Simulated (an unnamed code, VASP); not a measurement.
**GaP: VASP beside the unnamed code**

The input INCAR:

```
SYSTEM = GaP
PREC     = Accurate       ! precision mode
ENCUT    = 600            ! plane-wave cutoff, eV
EDIFF    = 1E-7           ! SCF threshold, eV
ISMEAR   = -1             ! smearing method
SIGMA    = 0.05           ! smearing width, eV
LREAL    = .FALSE.        ! projectors in reciprocal space
LASPH    = .TRUE.         ! aspherical terms in the spheres
NELM     = 80             ! most SCF steps
ALGO     = Normal         ! electronic algorithm
ISIF     = 3              ! what is computed and relaxed
LWAVE    = .FALSE.        ! write WAVECAR
LCHARG   = .FALSE.        ! write CHGCAR
GGA      = B5             ! functional
ALDAX    = 1.0          
AGGAX    = 1.0          
AGGAC    = 1.0          
ALDAC    = 0.0          
IVDW     = 12             ! dispersion correction
VDW_S6   = 1.0          
VDW_S8   = 2.6996       
VDW_A1   = 0.4298       
VDW_A2   = 4.2359       
IBRION   = 2              ! ionic algorithm
NSW      = 40             ! ionic steps
EDIFFG   = -0.005         ! ionic threshold
```

The input KPOINTS:

```
Automatic mesh
0
G
  8 8 4
  0 0 0
```

The input POSCAR:

```
GaP
1.0
    3.8417188846      0.0000000000      0.0000000000
   -1.9208594423      3.3270261483      0.0000000000
    0.0000000000      0.0000000000      6.3329327300
Ga P
2 2
Direct
    0.3333333333      0.6666666667      0.0000544900
    0.6666666667      0.3333333333      0.5000544900
    0.3333333333      0.6666666667      0.3739455100
    0.6666666667      0.3333333333      0.8739455100
```

The input input.yaml:

```yaml
crystal:
  lattice:
    - [3.8417188846, 0.0, 0.0]
    - [-1.9208594423, 3.3270261483, 0.0]
    - [0.0, 0.0, 6.33293273]
  atoms:
    - { symbol: Ga, position: [0.3333333333, 0.6666666667, 5.449e-05] }
    - { symbol: Ga, position: [0.6666666667, 0.3333333333, 0.50005449] }
    - { symbol: P, position: [0.3333333333, 0.6666666667, 0.37394551] }
    - { symbol: P, position: [0.6666666667, 0.3333333333, 0.87394551] }
hamiltonian:
  xc: blyp
  pseudopotentials: { kind: paw }
  dispersion: d3bj
kpoints:
  mp_grid: { grid: [8, 8, 4] }
scf:
  occupations: { method: fermi_dirac, width: 0.05 }
output:
  forces: true
  stress: true
  eigenvalues: true
relax:
  f_tol: 0.01
  max_steps: 40
  cell: { stress_tol: 0.05 }
```

Measurements of this composition are mostly on another form, of space group No. 216.

Alike in both runs: task relaxation of cell and atoms; functional BLYP; dispersion D3(BJ); k mesh 8 × 8 × 4; occupations fermi-dirac, width 0.05 eV; no spin polarisation.

|  | VASP | unnamed code |
| --- | --- | --- |
| version | VASP 6.6.1 | unnamed code |
| potentials or method | VASP PAW PBE potentials, release 64 (Ga_d, P) | unnamed-code PAW |
| plane-wave cutoff (eV) | 600 | 420 |
| valence electrons in the cell | 36 | 36 |

The unnamed code gave:

* gap on the k mesh at the Fermi level, each at its own relaxed structure (eV): 1.40
* relaxed volume (Å³/atom): 20.25
* relaxed cell length with the largest relative difference (Å): 6.345

Which values does VASP return?

gap on the k mesh at the Fermi level, each at its own relaxed structure (eV): 1.41; relaxed volume (Å³/atom): 20.29; relaxed cell length with the largest relative difference (Å): 6.350.

Caveats: the PAW data sets were made with another functional, which shifts forces and pressure a little (VASP); the plane-wave basis is chosen anew once the cell has moved, so the energies of steps on either side of that aren't comparable (unnamed code); the PAW data sets come from PBE, with cores solved anew for the run's functional, which leaves a small shift of forces and pressure (unnamed code). A k mesh can miss the band edges. A hybrid or GW would open this gap; BLYP tends to underestimate it.

How long it took:

|  | VASP | unnamed code |
| --- | --- | --- |
| wall time | not given | 13 s |
| run on | 1 core | 2 threads |
| processor | Intel Xeon 6975P-C (Granite Rapids) | Intel Xeon at 2.7 GHz |
| launch command | `mpirun -np 1 vasp_std > vasp.out` | `dft run input.yaml --threads 2 --pin off --max-ram 5632MiB --backend cpu --events-out ev --progress --plain --runs-dir out` |

Each time is that of a single run on a host shared with other jobs, which can slow it. The unnamed code's time covers its whole relaxation, of 4 steps. The unnamed code was a development build. These times show the scale of the cost.
